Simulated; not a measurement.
MnSb:

```
Sb Mn
1.0
     4.15000    0.00000    0.00000
    -2.07500    3.59401    0.00000
     0.00000    0.00000    5.78000
Sb Mn
2 2
Direct
  0.66667 0.33333 0.75000
  0.33333 0.66667 0.25000
  0.00000 0.00000 0.50000
  0.00000 0.00000 0.00000
```

Program: an electronic-structure code. Alike in all runs: task single point; level PBEsol; potentials or basis built-in PAW; spin collinear, ferromagnetic start; cell as given; k mesh 6 × 6 × 4; cutoff (eV) 420; smearing fermi-dirac 0.05 eV.

Problem. Order these runs on this cell by their pressure, lowest first.
A. fixed moment (μB) 4.0
B. fixed moment (μB) 16.0
C. fixed moment (μB) 2.0
D. fixed moment (μB) 12.0
E. fixed moment (μB) 8.0

Solution. C (-18.6 GPa), A (-15.4 GPa), E (-2.0 GPa), D (16.6 GPa), B (39.6 GPa).

Caveats: the total moment is fixed, so each spin has its own Fermi level; only a ferromagnetic start was run, and an antiferromagnetic order may lie lower in energy; the PAW data sets come from PBE, with cores solved anew for the run's functional, which leaves a small shift of forces and pressure; the thresholds are loose for stress; the pressure on the cell as given is tens of GPa (some runs).

Time and hardware: 5 timed runs behind this (PBEsol single point; inputs of 4 atoms) took 1.7 to 2.3 s of wall time each (median 1.8 s), on 2 threads of AMD EPYC 9R45 (Zen 5). Launch command: `dft run input.yaml --threads 2 --pin off --max-ram 5632MiB --backend cpu --events-out ev --progress --plain --runs-dir out`. The hosts were shared, and the program was a development build.
